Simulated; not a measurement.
## ZnAg: convergence with ecutfock ratio

Input of the first run (ecutfock ratio 1); the others differ in this setting and in those tied to it:

The input input.yaml:

```yaml
crystal:
  lattice:
    - [3.156, 0.0, 0.0]
    - [0.0, 3.156, 0.0]
    - [0.0, 0.0, 3.156]
  atoms:
    - { symbol: Ag, position: [0.0, 0.0, 0.0] }
    - { symbol: Zn, position: [0.5, 0.5, 0.5] }
hamiltonian:
  xc: hse06
  pseudopotentials: { kind: paw }
kpoints:
  mp_grid: { grid: [4, 4, 4] }
scf:
  occupations: { method: gaussian, width: 0.05 }
  exx: { ecutfock_ratio: 1 }
output:
  forces: true
  stress: true
  eigenvalues: true
```

Potentials or basis: built-in PAW.

Launch:

```bash
$ dft run input.yaml --threads 2 --pin off --max-ram 5632MiB --backend cpu --events-out ev --progress --plain --runs-dir out
```

Hardware: 2 threads of Intel(R) Xeon(R) Processor @ 2.50GHz (Skylake/Cascade Lake), on a shared host.

| ecutfock ratio | energy less the tightest run, at zero smearing (meV/atom) | SCF cycles | CPU time (s) | peak memory (GiB) |
| --- | --- | --- | --- | --- |
| 1 | 63.34 | 23 | 26 | 0.54 |
| 2 | 0.12 | 19 | 32 | 0.6 |
| 3 | 0.00 | 20 | 36 | 0.63 |
| 4 | 0.00 | 19 | 37 | 0.66 |

Against the tightest run, the energy stays within 1 meV/atom from 2 on. The tightest run that finished is the yardstick and may itself not be fully converged.

Caveat, for the tightest run too: the k mesh is coarse (spacing up to 0.50 Å⁻¹), so the values aren't converged, least of all with exact exchange.
